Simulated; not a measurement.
# MoPt: the effect of functional

The system is MoPt.

```
CELL_PARAMETERS angstrom
2.85860 0.00000 0.00000
-1.42930 2.47562 0.00000
0.00000 0.00000 4.58666
ATOMIC_POSITIONS crystal
Pt 0.33333 0.66667 0.50000
Mo 0.66667 0.33333 0.00000
```

The cell comes from a database or a generator and needn't be the stable form of this composition.

The cell isn't the ideal one: volume scaled by 1.04.

Alike in all runs:

| Item | Value |
| --- | --- |
| Program | unnamed code |
| Task | single point |
| Potentials or basis | built-in PAW |
| k mesh | 11 × 11 × 6 |
| Occupations | fermi-dirac, width 0.05 eV |
| Spin | no spin polarisation |

```tsv
functional	cutoff	pressure (GPa)
LDA	420 eV (not typed: the program's choice for these potentials)	?
PBEsol	420 eV (not typed: the program's choice for these potentials)	-19.5
r2SCAN	500 eV (not typed: the program's choice for these potentials)	-15.6
```

Question: What does the run with functional LDA give?

Answer: Pressure -24.0 GPa.

Caveats: the PAW data sets come from PBE, with cores solved anew for the run's functional, which leaves a small shift of forces and pressure.

Wall time of the runs with 2 atoms in the input: PBEsol single point, 1.5 s; LDA single point, 2.4 s; r2SCAN single point, 5.8 s. They ran on 2 threads of Intel Xeon at 2.7 GHz. This isn't a like-for-like benchmark. The hosts were shared, so the times are rough. The program was a development build.
